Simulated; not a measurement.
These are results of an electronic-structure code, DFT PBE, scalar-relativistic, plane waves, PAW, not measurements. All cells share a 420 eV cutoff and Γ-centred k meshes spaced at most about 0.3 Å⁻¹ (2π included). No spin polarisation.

Temperature and zero-point effects are left out.

Compare these two cells of Li3P, each relaxed at this level.

A.

Space group P6_3/mmc (No. 194). a = 4.228 Å, b = 4.228 Å, c = 7.553 Å, α = 90.00°, β = 90.00°, γ = 120.00°
```csv
atom,site,symmetry,x,y,z
Li,2b,-6m2,0.0000,0.0000,0.2500
Li,4f,3m.,0.3333,0.6667,0.5840
P,2c,-6m2,0.3333,0.6667,0.2500
```

B.

Space group P-62c (No. 190). a = 5.585 Å, b = 5.585 Å, c = 6.457 Å, α = 90.00°, β = 90.00°, γ = 120.00°
```
atom  site  symmetry       x       y       z
  Li    6g       .2.  0.0000  0.3748  0.0000
   P    2c      -6..  0.3333  0.6667  0.2500
```

Question: Which is lower in energy, and by how much?

Answer: A is lower, by 240 meV/atom. A has the Na3As type, space group P6_3/mmc (No. 194), 14.6 Å³/atom and a gap of 0.71 eV on its mesh; B has space group P-62c (No. 190), 21.8 Å³/atom and a gap of 1.12 eV. Counting Li atoms around P (those within 1.25 times the shortest such distance or 1.15 times the sum of covalent radii), A has P 11 and B has P 6. The denser one is the lower, and pressure would at first widen the difference. In A, around Li on a site of symmetry -6m2 lie 3 P at 2.44 Å and 6 Li at 2.74 Å; Li on a site of symmetry 3m has 1 Li at 2.51 Å, 1 P at 2.52 Å, 6 Li at 2.74–2.75 Å and 3 P at 2.74 Å; P is surrounded by 5 Li at 2.44–2.52 Å and 6 Li at 2.74 Å. In B, Li is surrounded by 2 P at 2.39 Å; around P lie 6 Li at 2.39 Å. Origin: A, reached from a Materials Project cell; B, invented. Shaken at random and relaxed again, B falls into a cell with space group C2 (No. 5), 129 meV/atom lower, so it is a saddle point or a shallow minimum.

Kohn–Sham gaps at this level usually fall short of measured ones. Cells without such a test can be saddle points.
